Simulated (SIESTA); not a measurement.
# LiBr under changes of volume

One of the cells (21.228 Å³/atom); the others are scaled copies at fixed shape and fractional positions:

```
Br Li
1.0
     0.00000    2.76887    2.76887
     2.76887    0.00000    2.76887
     2.76887    2.76887    0.00000
Br Li
1 1
Direct
  0.50000 0.50000 0.50000
  0.00000 0.00000 0.00000
```

```yaml
Program: SIESTA 5.4.2
Functional: PBE
Potentials_or_basis: PseudoDojo 0.4 standard (PBE files)
Basis: DZP (energy shift 0.002 Ry; radii capped at 9.5 bohr)
Grid_cutoff: 800 Ry
Energy_shift: 0.002 Ry
k_mesh: 8 × 8 × 8
Occupations: fermi-dirac, width 0.05 eV
Spin: no spin polarisation
```

```tsv
volume (Å³/atom)	energy over the lowest point (meV/atom)	pressure (GPa)	gap on the mesh (eV)
19.563	9.50	2.2	5.46
19.979	?	?	?
20.395	1.57	0.9	5.24
21.228	0.00	-0.2	5.03
21.644	1.12	-0.7	4.94
22.060	3.42	-1.1	4.85
```

Problem. What does the run at 19.979 Å³/atom give?

Solution. Energy over the lowest point 4.62 meV/atom; pressure 1.5 GPa; gap on the mesh 5.35 eV.

Worked out: A Birch-Murnaghan fit of order 3 (a polynomial in V^(-2/3)) to the other rows has its minimum at 21.05 Å³/atom with B0 = V·E''(V) = 26 GPa and B' = 4.8. It gives 4.65 meV/atom at 19.979 Å³/atom, against the run's 4.62, and -dE/dV = 1.5 GPa, against 1.5. A straight line through the other rows of the gap, of slope -5.1 eV per unit of ln V (its deformation potential), gives 5.35 eV, against the run's 5.35.

Energies are extrapolated to zero smearing.

Caveats: semicore shells carry a single zeta, which can move pressures by several GPa and volumes by a few percent; the basis of atomic orbitals isn't converged, which shifts pressures, moduli and gaps.

A mesh can miss the band edges. Spin-orbit coupling on Br is left out.

Timing: 6 timed runs behind this (PBE single point; inputs of 2 atoms) took 17 to 22 s of wall time each (median 20 s), on one thread of Intel Xeon 6975P-C (Granite Rapids). Launch command of the longest: `siesta LiBr.fdf > LiBr.out 2>&1`. The hosts were shared with other jobs, which can slow a run.
